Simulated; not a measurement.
A relaxation computed with an electronic-structure code, from input to last step.

```yaml
crystal:
  lattice:
    - [2.29209844, -3.9702981222, 0.0]
    - [2.29209844, 3.9702981222, 0.0]
    - [0.0, 0.0, 7.5433945661]
  atoms:
    - { symbol: In, position: [0.333289981, 0.666710019, 0.4878817158] }
    - { symbol: In, position: [0.666710019, 0.333289981, 0.9878817158] }
    - { symbol: Sb, position: [0.3333809394, 0.6666190606, 0.8621182842] }
    - { symbol: Sb, position: [0.6666190606, 0.3333809394, 0.3621182842] }
basis:
  ecutwfc: 420
kpoints:
  mp_grid: { grid: [10, 10, 6] }
hamiltonian:
  xc: pbe
scf:
  occupations: { method: gaussian, width: 0.1 }
output:
  forces: true
  stress: true
  eigenvalues: true
relax:
  adjacent_minimum: "off"
  f_tol: 0.01
  max_steps: 30
  cell: { stress_tol: 0.1, fix: [volume] }
```

```bash
dft run input.yaml --threads 1 --pin off --max-ram 2560MiB --backend cpu --events-out ev --progress --plain --runs-dir out
```

Computed with DFT PBE, scalar-relativistic, plane waves, PAW.

The volume is held at 0.94 times that of the relaxed cell.

Of 4 frames 3 are shown, positions in Å and forces in eV/Å; the SCF threshold varies from step to step. Steps run on the plane waves of an earlier cell, with a Pulay correction in the pressure. The basis is chosen afresh for the last frame, the zero of the energies, and at times for earlier ones too; energy and pressure step there, also at an unchanged geometry. The mark taken_back stands on steps that the optimiser undid.

```xyz
4
Lattice="2.2921 -3.9703 0.0000 2.2921 3.9703 0.0000 0.0000 0.0000 7.5434" Properties=species:S:1:pos:R:3:forces:R:3 pbc="T T T" step=1 free_energy_over_end_meV_per_atom=0.01 pressure_GPa=2.63
In    2.2921    1.3238    3.6803    0.0000   -0.0002    0.0142
In    2.2921   -1.3238    7.4520    0.0000    0.0002    0.0142
Sb    2.2921    1.3231    6.5033    0.0000   -0.0001   -0.0142
Sb    2.2921   -1.3231    2.7316    0.0000    0.0001   -0.0142
4
Lattice="2.2908 -3.9679 0.0000 2.2908 3.9679 0.0000 0.0000 0.0000 7.5522" Properties=species:S:1:pos:R:3:forces:R:3 pbc="T T T" step=2 free_energy_over_end_meV_per_atom=0.01 pressure_GPa=2.62 taken_back
In    2.2908    1.3228    3.6882    0.0000    0.0001   -0.0200
In    2.2908   -1.3228    7.4643    0.0000   -0.0001   -0.0200
Sb    2.2908    1.3224    6.5073    0.0000    0.0002    0.0200
Sb    2.2908   -1.3224    2.7312    0.0000   -0.0002    0.0200
4
Lattice="2.2915 -3.9691 0.0000 2.2915 3.9691 0.0000 0.0000 0.0000 7.5477" Properties=species:S:1:pos:R:3:forces:R:3 pbc="T T T" step=4 free_energy_over_end_meV_per_atom=0.00 pressure_GPa=2.62
In    2.2915    1.3233    3.6839    0.0000   -0.0001    0.0010
In    2.2915   -1.3233    7.4577    0.0000    0.0001    0.0010
Sb    2.2915    1.3227    6.5055    0.0000    0.0001   -0.0010
Sb    2.2915   -1.3227    2.7316    0.0000   -0.0001   -0.0010
```

It took 2.2 min on 1 thread of Intel(R) Xeon(R) Platinum 8488C (Sapphire Rapids) (shared host), peak memory 0.76 GiB.